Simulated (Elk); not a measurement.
CsH:

```xyz
2
Lattice="0.0000 3.1880 3.1880 3.1880 0.0000 3.1880 3.1880 3.1880 0.0000" Properties=species:S:1:pos:R:3 pbc="T T T"
Cs    0.0000    0.0000    0.0000
H     3.1880    3.1880    3.1880
```

Base run:

| Property | Result |
| --- | --- |
| Program | Elk 11.2.3 (patched build) |
| Functional | PBEsol |
| Potentials or basis | APW+lo |
| rgkmax | 8 |
| k mesh | 7 × 7 × 7 |
| Occupations | fermi-dirac, width 0.05 eV |
| Spin | no spin polarisation |

Its results: band gap on the k mesh 2.41 eV, direct.

Q: The run is repeated on the same cell with these changes: functional from PBEsol to LDA. What comes out?

A: Band gap on the k mesh 2.23 eV, direct.

Caveats: spin-orbit coupling is left out, which moves the levels of the heavy elements; the mesh misses the band edges, which the band path finds closer together.

Wall times with 2 atoms in the input: LDA band structure, 19 s; PBEsol band structure, 23 s. They ran on 2 threads of Arm Neoverse V1. Launch command: `OMP_NUM_THREADS=2 elk`. This isn't a like-for-like benchmark. The hosts were shared with other jobs, which can slow a run.
